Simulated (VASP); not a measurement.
Crystal: CaCl2.

```
Ca Cl
1.0
     6.40524    0.00000    0.00000
     0.00000    6.40524    0.00000
     0.00000    0.00000    4.18433
Ca Cl
2 4
Direct
  0.00000 0.00000 0.00000
  0.50000 0.50000 0.50000
  0.19680 0.80320 0.50000
  0.30320 0.30320 0.00000
  0.80320 0.19680 0.50000
  0.69680 0.69680 0.00000
```

The cell comes from a database or a generator and needn't be the stable form of this composition.

- Program: VASP 6.6.1
- Task: relaxation of cell and atoms
- Functional: RPBE
- Potentials or basis: VASP PAW PBE potentials, release 64 (Ca_sv, Cl)
- Cutoff: 600 eV
- k mesh: 3 × 3 × 5
- Occupations: fermi-dirac, width 0.05 eV
- Spin: no spin polarisation

At the start: pressure 2.6 GPa; volume 28.61 Å³/atom.

How do energy, volume and symmetry change on relaxing?

Over 13 steps the energy falls by 17.3 meV/atom and the volume is 30.97 Å³/atom (+8.2 %); space group P4_2/mnm (No. 136, to 0.05 Å).

Step by step:
```tsv
step	energy change (eV)	largest force (eV/Å)	pressure (GPa)	volume (Å³)
1	0.0000	0.0221	2.57	171.67
2	-0.0993	0.0522	0.29	183.34
3	-0.1008	0.0620	-0.01	185.16
4	-0.1008	0.0604	0.04	184.88
5	-0.1022	0.0462	0.04	185.02
6	-0.1038	0.0053	0.04	185.41
7	-0.1038	0.0054	0.01	185.79
8	-0.1038	0.0055	-0.03	185.95
9	-0.1038	0.0056	-0.03	185.86
10	-0.1038	0.0056	-0.02	185.82
11	-0.1038	0.0057	-0.02	185.81
12	-0.1038	0.0057	-0.02	185.80
13	-0.1038	0.0028	-0.01	185.79
```

Final structure:
```
Ca Cl
1.0
     6.59931    0.00000    0.00000
     0.00000    6.59931    0.00000
     0.00000    0.00000    4.26615
Ca Cl
2 4
Direct
  0.00000 0.00000 0.00000
  0.50000 0.50000 0.50000
  0.19556 0.80444 0.50000
  0.30444 0.30444 0.00000
  0.80444 0.19556 0.50000
  0.69556 0.69556 0.00000
```

Caveat: the PAW data sets were made with another functional, which shifts forces and pressure a little.

Timing: the RPBE cell relaxation behind this (6 atoms in its input) took 8.7 min (wall time) on one MPI rank of AMD EPYC 7R43 (Zen 3). The command was `mpirun -np 1 vasp_std > vasp.out`. The host was shared with other jobs.
